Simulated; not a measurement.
# Te: the effect of functional

The system is Te.

```xyz
3
Lattice="4.4540 0.0000 0.0000 -2.2270 3.8573 0.0000 0.0000 0.0000 5.9240" Properties=species:S:1:pos:R:3 pbc="T T T"
Te    1.6279    2.8197    0.0000
Te   -0.5991    1.0376    3.9493
Te    1.1981    0.0000    1.9747
```

Alike in all runs:

```yaml
Program: an electronic-structure code
Task: band structure
Potentials_or_basis: all-electron LAPW, scalar-relativistic
Basis_error_allowed: 0.002 eV/atom
k_mesh: 7 × 7 × 5
Occupations: fermi-dirac, width 0.05 eV
Spin: no spin polarisation
```

```tsv
functional	cutoff	pressure (GPa)	largest force (eV/Å)
PBE	215 eV (chosen from the basis error)	1.5	0.14
LDA	216 eV (chosen from the basis error)	?	?
PBEsol	215 eV (chosen from the basis error)	-0.9	0.10
r2SCAN	215 eV (chosen from the basis error)	0.9	0.10
```

What does the run with functional LDA give?

Pressure -1.9 GPa; largest force 0.05 eV/Å.

Run times: 4 timed runs behind this (inputs of 3 atoms) needed 41 to 53 s of wall time each, on 2 threads of AMD EPYC 7R43 (Zen 3). The hosts were shared, and the program was a development build.
